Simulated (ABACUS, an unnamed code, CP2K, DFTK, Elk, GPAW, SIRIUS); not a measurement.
**The equilibrium volume of Pt**

**What was measured.** The equilibrium volume of Pt (Fm-3m) is reported as 15.09 Å³/atom (arxiv:2412.16732). The runs below try to reproduce it.

```
CELL_PARAMETERS angstrom
0.00000 1.96090 1.96090
1.96090 0.00000 1.96090
1.96090 1.96090 0.00000
ATOMIC_POSITIONS crystal
Pt 0.00000 0.00000 0.00000
```

```tsv
rung	level	program and potentials	cutoff (eV)	k mesh	smearing	task	core time	chip	equilibrium volume (Å³/atom)	miss	notes
GGA + dispersion	revPBE+D3(BJ)	unnamed code, all-electron LAPW, scalar-relativistic	-	12 × 12 × 12	fermi-dirac 0.05	relaxation of cell and atoms	25 s	Arm Neoverse V2	14.91	-1.2 %	-
GGA + dispersion	PBE+D4	unnamed code, all-electron LAPW, scalar-relativistic	-	12 × 12 × 12	fermi-dirac 0.05	relaxation of cell and atoms	27 s	Arm Neoverse V1	15.22	+0.9 %	-
GGA + dispersion	BLYP+D4	unnamed code, all-electron LAPW, scalar-relativistic	-	12 × 12 × 12	fermi-dirac 0.05	relaxation of cell and atoms	29 s	Arm Neoverse V2	15.64	+3.6 %	-
GGA	WC	ABACUS, unnamed-code NC PBE, plane waves	1143	10 × 10 × 10	fermi-dirac 0.05	relaxation of cell and atoms	-	Intel Xeon 6975P-C Granite Rapids	15.20	+0.7 %	potentials made for PBE; 18 valence electrons an atom on average
GGA	SOGGA	ABACUS, PseudoDojo NC SR 0.4.1 PBEsol standard, plane waves	1143	10 × 10 × 10	fermi-dirac 0.05	equation of state	-	Intel Xeon Platinum 8488C Sapphire Rapids	14.84	-1.7 %	potentials made for PBEsol; fit through 4 volumes
LDA	LDA	GPAW, PAW data sets generated for this functional	600	9 × 9 × 9	fermi-dirac 0.05	equation of state	-	Arm Neoverse V1	14.68	-2.7 %	-
GGA + dispersion	PBE+D3(BJ)	GPAW, GPAW PAW data sets (gpaw-data 1.2.1)	600	9 × 9 × 9	fermi-dirac 0.05	equation of state	-	Arm Neoverse V1	15.11	+0.1 %	-
GGA	PW91	ABACUS, SG15 ONCV 1.2 PBE, plane waves	1143	10 × 10 × 10	fermi-dirac 0.05	equation of state	-	Intel Xeon Platinum 8375C Ice Lake	15.76	+4.4 %	potentials made for PBE; fit through 4 volumes
hybrid + dispersion	PBE0+D3(BJ)	unnamed code, JTH PAW	750	8 × 8 × 8	fermi-dirac 0.1	relaxation of cell and atoms	1.9 min	Intel Xeon 6975P-C Granite Rapids	14.65	-2.9 %	potentials made for PBE; 10 valence electrons an atom on average
GGA	PBE	SIRIUS, PseudoDojo 0.4.1 PBE standard (scalar relativistic)	1152	12 × 12 × 12	fermi-dirac 0.05	equation of state	-	AMD EPYC 7R13 Zen 3	15.62	+3.5 %	-
GGA	PBEsol	ABACUS, PseudoDojo NC SR 0.4.1 PBEsol standard, plane waves	1143	12 × 12 × 12	fermi-dirac 0.05	equation of state	-	AMD EPYC 7571	15.02	-0.5 %	-
LDA	LDA	Elk, all-electron APW+lo, large basis	-	12 × 12 × 12	fermi-dirac 0.05	equation of state	-	Arm Neoverse V1	14.77	-2.1 %	-
GGA	PBE	DFTK, SPMS 1.0 (PBE)	816	10 × 10 × 10	fermi-dirac 0.05	equation of state	-	Intel Xeon Platinum 8375C Ice Lake	15.63	+3.6 %	-
GGA	PBEsol	CP2K, POTENTIAL_UZH Pt GTH-PBE-q18; TZVP-MOLOPT-PBE-GTH basis	-	12 × 12 × 12	fermi-dirac 0.1	equation of state	-	Arm Neoverse V2	15.08	-0.1 %	atomic basis; potentials made for PBE
```

Times are single runs on shared hosts and different chips, so they are rough; meshes, cutoffs and the tasks' sizes weigh on the time. All rows: no spin polarisation. Smearing widths are in eV. For a metal such meshes aren't converged. Meshes differ between rows, which moves values too. Meshes are those of the run's cell of 1 atom unless a note names another. Relaxations start from the cell shown or near it and stop with a little pressure left. Misses use the values as printed. Runs on faulty files, with rough fits or with known faults for this quantity aren't shown. No row holds spin-orbit coupling.

By rung: LDA 14.68 to 14.77; GGA + dispersion 14.91 to 15.64; GGA 14.84 to 15.76; hybrid + dispersion 14.65; GGA in atomic bases 15.08 (Å³/atom). Measured: 15.09 Å³/atom (arxiv:2412.16732). Closest, coarse meshes and atomic bases left aside, is PBE+D3(BJ) (+0.1 %), and PBE misses by +3.5 % to +3.6 % on plain settings. The runs are for a static lattice, while measurements hold temperature and zero-point motion.

The semilocal results follow the treatment of density gradients. LDA overbinds and gives 14.68 to 14.77 Å³/atom, PBE and PW91 overexpand the lattice, and PBEsol, WC and SOGGA fall between. Platinum's cohesion comes from a nearly full 5d band hybridised with 6s and 6p states. PBE's stronger gradient enhancement of exchange favours the more inhomogeneous density of separated atoms and so weakens these bonds, whereas PBEsol restores the slowly varying limit that suits a close-packed metal.

Adding dispersion to PBE brings the volume down to 15.11 or 15.22 Å³/atom, but this agreement probably owes much to error compensation, since conduction electrons screen pairwise attraction. The correction isn't a general cure: revPBE+D3(BJ) ends up too small, while BLYP+D4 stays too large, in keeping with BLYP's poor description of the uniform electron gas. The small PBE0+D3(BJ) volume can't be assigned to exact exchange alone, as dispersion and the potential may contribute. A good volume here doesn't establish an equally good bulk modulus or cohesive energy.
